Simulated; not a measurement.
Runs of the program on ZrGeSe. Symmetry: P4/nmm, No. 129, tetragonal system. Conventional cell: a = 3.690 Å, b = 3.690 Å, c = 8.240 Å, α = 90.00°, β = 90.00°, γ = 90.00°. Zr (site symmetry 4mm) has 5 Se at 2.77 to 2.88 Å and 4 Ge at 2.88 Å as nearest neighbours. Se (site symmetry 4mm) has 5 Zr at 2.77 to 2.88 Å as nearest neighbours. Ge (site symmetry -4m2) is surrounded by 4 Ge at 2.61 Å and 4 Zr at 2.88 Å.

```csv
level,U,hubbard projectors,double counting,gap on the mesh (eV),pressure (GPa),relaxed volume (Å³/atom)
r2SCAN+U,Zr d U = 5 eV,ortho-atomic (the default),fll (the default),(c),0.0,20.16
r2SCAN+U,Zr d U = 4 eV,ortho-atomic (the default),fll (the default),0.13,0.0,19.94
r2SCAN+U,Zr d U = 2 eV,ortho-atomic (the default),fll (the default),none,0.0,19.57
r2SCAN,-,-,-,none,0.0,19.28
r2SCAN+U,Zr d U = 6 eV,ortho-atomic (the default),fll (the default),0.29,0.0,20.42
r2SCAN+U,Zr d U = 1 eV,ortho-atomic (the default),fll (the default),none,0.0,19.42
r2SCAN+U,Zr d U = 8 eV,ortho-atomic (the default),fll (the default),0.47,0.0,(a)
r2SCAN+U,Zr d U = 3 eV,ortho-atomic (the default),fll (the default),none,0.0,(b)
```

Alike in all rows: task relaxation of cell and atoms; potentials or basis built-in PAW; no spin polarisation; cell relaxed; k mesh 7 × 7 × 4; cutoff (eV) 500; smearing fermi-dirac 0.05 eV.

Fill in the values left out.

(a) 21.09; (b) 19.75; (c) 0.20.

Caveats: the plane-wave basis is chosen anew once the cell has moved, so the energies of steps on either side of that aren't comparable; the PAW data sets come from PBE, with cores solved anew for the run's functional, which leaves a small shift of forces and pressure; odd divisions of the mesh miss points on the zone boundary, where band edges often lie, so the gap on the mesh can be too wide (some runs); U without spin polarisation on a metal has little footing (some runs).

A k mesh can miss the band edges, and the runs leave out spin-orbit coupling on Ge, Se, Zr.

A gap of «none» marks a metal or a gap under the smearing width.

Wall times with 6 atoms in the input: r2SCAN cell relaxation, 2.1 min; r2SCAN+U cell relaxation (7 runs), 2.3 to 3.4 min each. They ran on 2 threads of Arm Neoverse V1. Launch command: `dft run input.yaml --threads 2 --pin off --max-ram 5632MiB --backend cpu --events-out ev --progress --plain --runs-dir out`. The times give a sense of scale, and aren't a controlled comparison. The hosts were shared with other jobs. The program was a development build.
